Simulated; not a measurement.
Runs of the program on YbAs. The structure is cubic, space group Fm-3m (No. 225). The conventional cell has a = 5.698 Å, b = 5.698 Å, c = 5.698 Å, α = 90.00°, β = 90.00°, γ = 90.00°. Yb (site symmetry m-3m) has 6 As at 2.85 Å as nearest neighbours. Around As (site symmetry m-3m) lie 6 Yb at 2.85 Å.

```tsv
task	level	spin	cell	k mesh	points for each segment of the path	gap on the mesh (eV)	pressure (GPa)	moment (μB)	relaxed volume (Å³/atom)
relaxation of cell and atoms	RPBE	collinear, ferromagnetic start	relaxed	8 × 8 × 8	-	-	0.0	0.00	25.45
band structure	RPBE	collinear, ferromagnetic start	as given	8 × 8 × 8	14	none	(b)	0.00	-
band structure	revPBE	collinear, ferromagnetic start	as given	8 × 8 × 8	14	none	5.5	0.00	-
relaxation of cell and atoms	BLYP	collinear, ferromagnetic start	relaxed	8 × 8 × 8	-	-	0.0	0.00	25.98
band structure	PBEsol	non-collinear, ferromagnetic start, SOC	as given	6 × 6 × 6	14	none	(a)	0.00	-
```

Alike in all rows: potentials or basis built-in PAW; cutoff (eV) 420; smearing fermi-dirac 0.05 eV.

Q: Fill in the values left out.

A: (a) -0.5; (b) 6.1.

Caveats: without U or exact exchange the f levels are misplaced, which can close gaps and shift moments and volumes; the PAW data sets come from PBE, with cores solved anew for the run's functional, which leaves a small shift of forces and pressure; the starting moments weren't kept; spin-orbit coupling is left out, which moves the levels of the heavy elements (some runs); the plane-wave basis is chosen anew once the cell has moved, so the energies of steps on either side of that aren't comparable (some runs); the volume moved by +10 % from the deposited cell, more than functionals usually miss (some runs); the volume moved by +12 % from the deposited cell, more than functionals usually miss (some runs).

A k mesh can miss the band edges, and rows without SOC leave out spin-orbit coupling on As, Yb.

A gap of «none» marks a metal or a gap under the smearing width.

Runs at the PBE level aren't shown here.

Wall times with 2 atoms in the input: RPBE band structure, 7.8 s; revPBE band structure, 7.8 s; BLYP cell relaxation, 15 s; RPBE cell relaxation, 16 s; PBEsol band structure with spin-orbit coupling, 70 s. They ran on 2 threads of Arm Neoverse V1. Launch command: `dft run input.yaml --threads 2 --pin off --max-ram 5632MiB --backend cpu --events-out ev --progress --plain --runs-dir out`. The times give a sense of scale, and aren't a controlled comparison. The hosts were shared with other jobs. The program was a development build.
